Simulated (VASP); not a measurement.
A run of VASP 6.6.1 is set up as follows.

INCAR

```
PREC = Accurate
ENCUT = 520
EDIFF = 1E-6
ISMEAR = -1
SIGMA = 0.05
LREAL = Auto
LASPH = True
NELM = 100
ALGO = Fast
ISIF = 2
LWAVE = False
LCHARG = False
GGA = PE
NBANDS = 86
```

Contents of KPOINTS:

```
Automatic mesh
0
Gamma
  2 2 2
  0.5 0.5 0.5
```

POSCAR

```
InGaAs2
1.0
    4.2390378534     -4.2390378534     -5.9819559462
    4.2390378534      4.2390378534      5.9819559462
   -4.2390378534     -4.2390378534      5.9819559462
In Ga As
4 4 8
Direct
    0.5072061336      0.2583472671      0.7562994140
   -0.0048302234      0.2353382906      0.2455055742
    0.0061203747      0.7478379791      0.7414920815
    0.4844309183      0.7383012084      0.2368357643
    0.5052546295      0.2630834390      0.2620422830
   -0.0113167189      0.2505407498      0.7415847254
    0.0033906279      0.7429661761      0.2562632800
    0.5107564676      0.7570176573      0.7451227411
    0.7637986760      0.6404310791      0.8812728775
    0.2427937743      0.6367010514      0.3943944159
    0.2525899832      0.1367158066      0.8831213848
    0.7453219597      0.1379905992      0.3799915050
    0.2424860394      0.1079982801      0.3546170969
    0.7493069441      0.1218444944      0.8858229282
    0.7554673043      0.6287999099      0.3778454394
    0.2515504784      0.6077736462      0.8687156425
```

Potentials or basis: VASP PAW PBE potentials, release 64 (In_d, Ga_d, As).

Command:

```sh
$ cat potpaw_PBE.64/In_d/POTCAR potpaw_PBE.64/Ga_d/POTCAR potpaw_PBE.64/As/POTCAR > POTCAR
$ mpirun -np 1 vasp_std > vasp.out
```

(1) What does it give for the band gap on the k mesh?

(2) What does it give for the largest force?

(3) What does it give for the pressure?

## Answers

(1) 1.38 eV, indirect (least direct gap 1.52 eV).

(2) 1.818 eV/Å.

(3) -0.2 GPa.

Caveat: spin-orbit coupling is left out, which moves the levels of the heavy elements; forces of over 1 eV/Å show positions far from the minimum, so gaps and moduli don't describe the material at rest.

The PBE single point behind this (16 atoms in its input) took 8.9 min (wall time) on one MPI rank of Intel Xeon 6975P-C (Granite Rapids). The host was shared, so the time is rough.
